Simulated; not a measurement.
Molecular dynamics on a 1×1×2 supercell (8 atoms) of SnS (Cmcm), relaxed with r2SCAN+rVV10. Forces come from r2SCAN in a plane-wave code: constant energy and volume (NVE), velocities drawn at 800 K, steps of 1.5 fs. Spin polarisation is off, nuclei are classical, and the run is far too short for thermal averages.

```yaml
crystal:
  lattice:
    - [2.0303195424, -5.7895544543, 0.0]
    - [2.0303195424, 5.7895544543, 0.0]
    - [0.0, 0.0, 8.1294164703]
  atoms:
    - { symbol: Sn, position: [0.874746023, 0.125253977, 0.125] }
    - { symbol: Sn, position: [0.125253977, 0.874746023, 0.375] }
    - { symbol: S, position: [0.6524406359, 0.3475593641, 0.125] }
    - { symbol: S, position: [0.3475593641, 0.6524406359, 0.375] }
    - { symbol: Sn, position: [0.874746023, 0.125253977, 0.625] }
    - { symbol: Sn, position: [0.125253977, 0.874746023, 0.875] }
    - { symbol: S, position: [0.6524406359, 0.3475593641, 0.625] }
    - { symbol: S, position: [0.3475593641, 0.6524406359, 0.875] }
kpoints:
  mp_grid: { grid: [4, 4, 2] }
hamiltonian:
  xc: r2scan
scf:
  occupations: { method: fermi_dirac, width: 0.069 }
md:
  ensemble: nve
  temperature: 800
  timestep: 1.5
  n_steps: 30
  initial_velocities: maxwell_boltzmann
  seed: 4629
```

Run as `dft run input.yaml --threads 4 --pin off --max-ram 3686MiB --backend cpu --events-out ev --progress --plain --runs-dir out`. It took 5.3 min on 4 threads of Arm Neoverse N1, on a shared host; peak host memory 1.1 GiB.

| step | t (fs) | T (K) | free energy F from step 0 (meV/atom) | kinetic energy (meV/atom) | largest force (eV/Å) |
| --- | --- | --- | --- | --- | --- |
| 0 | 0 | 800 | 0.0 | 90.5 | 0.06 |
| 1 | 1.5 | 798 | 0.2 | 90.3 | 0.08 |
| 2 | 3 | 792 | 0.9 | 89.6 | 0.16 |
| 3 | 4.5 | 782 | 2.1 | 88.4 | 0.24 |
| 4 | 6 | 767 | 3.7 | 86.7 | 0.31 |
| 5 | 7.5 | 748 | 5.9 | 84.6 | 0.39 |
| 6 | 9 | 725 | 8.5 | 82.0 | 0.46 |
| 7 | 10.5 | 698 | 11.5 | 79.0 | 0.53 |
| 8 | 12 | 668 | 14.9 | 75.6 | 0.60 |
| 9 | 13.5 | 635 | 18.6 | 71.9 | 0.67 |
| 10 | 15 | 600 | 22.6 | 67.8 | 0.74 |
| 11 | 16.5 | 562 | 26.9 | 63.6 | 0.80 |
| 12 | 18 | 523 | 31.4 | 59.2 | 0.87 |
| 13 | 19.5 | 483 | 35.9 | 54.6 | 0.93 |
| 14 | 21 | 442 | 40.5 | 50.0 | 0.99 |
| 15 | 22.5 | 401 | 45.1 | 45.4 | 1.04 |
| 16 | 24 | 361 | 49.7 | 40.8 | 1.09 |
| 17 | 25.5 | 322 | 54.1 | 36.4 | 1.14 |
| 18 | 27 | 285 | 58.3 | 32.2 | 1.18 |
| 19 | 28.5 | 250 | 62.2 | 28.3 | 1.22 |
| 20 | 30 | 218 | 65.9 | 24.7 | 1.26 |
| 21 | 31.5 | 189 | 69.1 | 21.4 | 1.29 |
| 22 | 33 | 164 | 72.0 | 18.6 | 1.32 |
| 23 | 34.5 | 143 | 74.3 | 16.2 | 1.34 |
| 24 | 36 | 126 | 76.3 | 14.3 | 1.36 |
| 25 | 37.5 | 114 | 77.7 | 12.9 | 1.38 |
| 26 | 39 | 106 | 78.5 | 12.0 | 1.39 |
| 27 | 40.5 | 103 | 78.9 | 11.7 | 1.39 |
| 28 | 42 | 105 | 78.7 | 11.9 | 1.39 |
| 29 | 43.5 | 111 | 78.0 | 12.6 | 1.39 |
| 30 | 45 | 122 | 76.7 | 13.8 | 1.38 |

The temperature starts at 800 K, is lowest at step 27 (103 K, 40.5 fs) and ends at 122 K. The atoms start on their lattice sites with kinetic energy alone, so much of it first passes into potential energy. The conserved energy stays within 0.06 meV an atom. By the last step the atoms have moved 0.19 Å in the root mean square, the drift of the whole cell taken out, 0.29 Å at most.

Positions (Å) and forces (eV/Å) at step 30:
```
Sn   2.042  -4.348   1.100     0.154  -0.199  -0.712
Sn   2.080   4.338   3.065    -0.271   0.678  -0.229
S    2.160  -1.808   0.775    -0.788   0.189   1.012
S    2.306   1.872   3.012    -1.087  -0.634  -0.077
Sn   1.975  -4.281   5.030    -0.015  -0.031   0.727
Sn   1.981   4.271   7.125     0.290   0.247   0.031
S    1.764  -1.696   5.017     1.375  -0.138   0.015
S    2.053   1.711   7.230     0.343  -0.111  -0.767
```
